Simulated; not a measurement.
CuO:

```
Cu O
1.0
     0.00000    2.11656    2.11656
     2.11656    0.00000    2.11656
     2.11656    2.11656    0.00000
Cu O
1 1
Cartesian
  1.9814 1.9843 0.1219
  2.2518 2.2488 1.9946
```

The cell comes from a database or a generator and needn't be the stable form of this composition.

Base run:

| Quantity | Value |
| --- | --- |
| Program | unnamed code |
| Functional | PBEsol |
| Potentials or basis | built-in PAW |
| Cutoff | 420 eV (not typed: the program's choice for these potentials) |
| k mesh | 11 × 11 × 11 |
| Occupations | fermi-dirac, width 0.05 eV |
| Spin | no spin polarisation |

Its results: band gap on the k mesh none (metal or under the smearing width); pressure 9.1 GPa; largest force 0.778 eV/Å.

Problem. The run is repeated on the same cell with these changes: functional from PBEsol to PBE; cutoff from 420 eV (not typed: the program's choice for these potentials) to 500 eV. What comes out?

Solution. Band gap on the k mesh none (metal or under the smearing width); pressure 18.5 GPa; largest force 0.932 eV/Å.

PBE binds less tightly than PBEsol, so the same cell stands under more pressure.

Caveats: an odd number of electrons without spin polarisation forces a metal; a magnetic or distorted state may lie lower; the run has no spin polarisation; semilocal functionals often make such compounds metallic where correlation or magnetic order opens a gap, which also shifts bond lengths; the PAW data sets come from PBE, with cores solved anew for the run's functional, which leaves a small shift of forces and pressure (some runs); so large a pressure means that the cell lies far from this level's equilibrium, or that cutoff or potentials fall short (some runs).

Wall time of the runs with 2 atoms in the input: PBE single point, 18 s; PBEsol band structure, 19 s. They ran on 2 threads of Arm Neoverse V1. Launch command: `dft run input.yaml --threads 2 --pin off --max-ram 5632MiB --backend cpu --events-out ev --progress --plain --runs-dir out`. The times give a sense of scale, and aren't a controlled comparison. The hosts were shared with other jobs. The program was a development build.
